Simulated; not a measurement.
## ¹¹B NMR of the central transition in Na3BP2

Cell: a Materials Project structure (computed, not necessarily an observed phase), taken as it stands.

```cif
data_Na3BP2
_symmetry_space_group_name_H-M 'P2_1/c'
_symmetry_Int_Tables_number 14
_cell_length_a 7.0092
_cell_length_b 9.3055
_cell_length_c 9.1605
_cell_angle_alpha 90.000
_cell_angle_beta 110.923
_cell_angle_gamma 90.000
loop_
_atom_site_label
_atom_site_type_symbol
_atom_site_symmetry_multiplicity
_atom_site_Wyckoff_symbol
_atom_site_fract_x
_atom_site_fract_y
_atom_site_fract_z
Na1 Na 4 e 0.7362 0.2866 0.8176
Na2 Na 4 e 0.2433 0.0693 0.9780
Na5 Na 4 e 0.7783 0.9729 0.6112
B B 4 e 0.2248 0.1713 0.6822
P17 P 4 e 0.4467 0.4386 0.2317
P21 P 4 e 0.9973 0.2755 0.6353
```

One atom of each set is listed.

Method: Kohn–Sham DFT, r2SCAN, plane waves and PAW, scalar-relativistic, 500 eV cutoff, Γ-centred 4×3×4 k-points, Fermi–Dirac smearing 0.02 eV.

¹¹B has I = 3/2 and Q = 40.59 mb (Pyykkö 2018); at 11.7 T its Larmor frequency is ν₀ = 159.9 MHz. Only the quadrupole interaction is simulated: positions count from each site's isotropic chemical shift, and J coupling is left out, as are shift anisotropy and dipolar coupling, which fast spinning averages.

Simulated pattern of one B site (fast magic-angle spinning, Gaussian broadening 0.1 kHz):

```csv
offset (kHz),height
-3.590,0
-3.482,1
-3.375,5
-3.267,5
-3.159,5
-3.051,5
-2.944,6
-2.836,6
-2.728,6
-2.620,6
-2.512,6
-2.405,7
-2.297,10
-2.189,51
-2.081,80
-1.973,56
-1.866,45
-1.758,41
-1.650,39
-1.542,38
-1.434,37
-1.327,37
-1.219,38
-1.111,40
-1.003,42
-0.895,46
-0.788,53
-0.680,68
-0.572,100
-0.464,65
-0.357,6
-0.249,0
```

**Question.** Which |C_Q| and η does the pattern imply?

**Answer.** The pattern spans 3.02 kHz before broadening and its centre of gravity is at -1.38 kHz, which fixes P_Q; the places of the horns and steps fix η. That gives P_Q = 2.97 MHz, |C_Q| = 2.97 MHz and η = 0.06. The sign of C_Q can't be read from the pattern.

At B V_zz points along the line of its two bonds (within 1°).

Timing: the run behind this (24 atoms in its input) took 1.8 min of wall time on one thread of Intel Xeon 6975P-C (Granite Rapids). Command: `dft run input.yaml --threads 1 --pin off --max-ram 2560MiB --backend cpu --events-out ev --progress --plain --runs-dir out`. The host was shared with other jobs. The program was a development build.
